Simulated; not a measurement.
**InRh under compression and expansion**

```cif
data_structure
_symmetry_space_group_name_H-M 'P 1'
_symmetry_Int_Tables_number 1
_cell_length_a 3.2097
_cell_length_b 3.2097
_cell_length_c 3.2097
_cell_angle_alpha 90.000
_cell_angle_beta 90.000
_cell_angle_gamma 90.000
_cell_volume 33.07
loop_
_atom_site_label
_atom_site_type_symbol
_atom_site_fract_x
_atom_site_fract_y
_atom_site_fract_z
_atom_site_occupancy
In1 In 0.00000 0.00000 0.00000 1
Rh1 Rh 0.50000 0.50000 0.50000 1
```

The runs use the primitive cell with vectors (3.210, 0.000, 0.000), (0.000, 3.210, 0.000), (0.000, 0.000, 3.210) Å, to which the k mesh refers.

Conventional cell: a = 3.210 Å, b = 3.210 Å, c = 3.210 Å, α = 90.00°, β = 90.00°, γ = 90.00°. In (atom 1) has 8 Rh at 2.78 Å as nearest neighbours. Rh (atom 2) has 8 In at 2.78 Å as nearest neighbours.

The cell is the one relaxed in the Materials Project (mp-899), not relaxed further here; entries there can be hypothetical.

Spin–orbit coupling is left out, though it moves levels of the heavy atoms by tenths of an eV or more.

Levels of theory: DFT, r2SCAN, all-electron LAPW, scalar-relativistic; DFT, r2SCAN, PAW with the program's default frozen-core files, scalar-relativistic.

For LAPW: a Γ-centred 11×11×11 k mesh, Fermi–Dirac smearing of 0.03 eV, basis error target 0.25 meV/atom, no spin polarisation. PAW takes a cutoff of 500 eV at this cell (files made with PBE, cores remade for this functional). The runs share mesh, smearing and spin set-up. Plane-wave (PAW) pressures include the program's estimate of the Pulay term.

The cell above is scaled evenly, with fractional coordinates and shape held.

(1) Estimate the equilibrium volume and bulk modulus that all-electron LAPW gives for this fixed shape.

Results:

(1) V0 = 16.45 Å³/atom, B0 = 170 GPa, B0′ = 5.0, from a third-order Birch–Murnaghan fit to these pressures:
```csv
V/V(cell),V (Å³/atom),"P, LAPW (GPa)","P, PAW (GPa)","free energy over the lowest listed, PAW (meV/atom)"
0.9500,15.706,8.91,8.82,19.2
0.9750,16.120,3.69,3.60,3.3
1.0000,16.533,-0.80,-0.89,0.0
1.0250,16.946,-4.66,-4.74,7.4
1.0500,17.360,-7.96,-8.05,24.0
```

Time and hardware: 10 timed runs behind this (inputs of 2 atoms) needed 6.3 to 35 s of wall time each (median 21 s), on one thread (processor not recorded). The program was a development build.
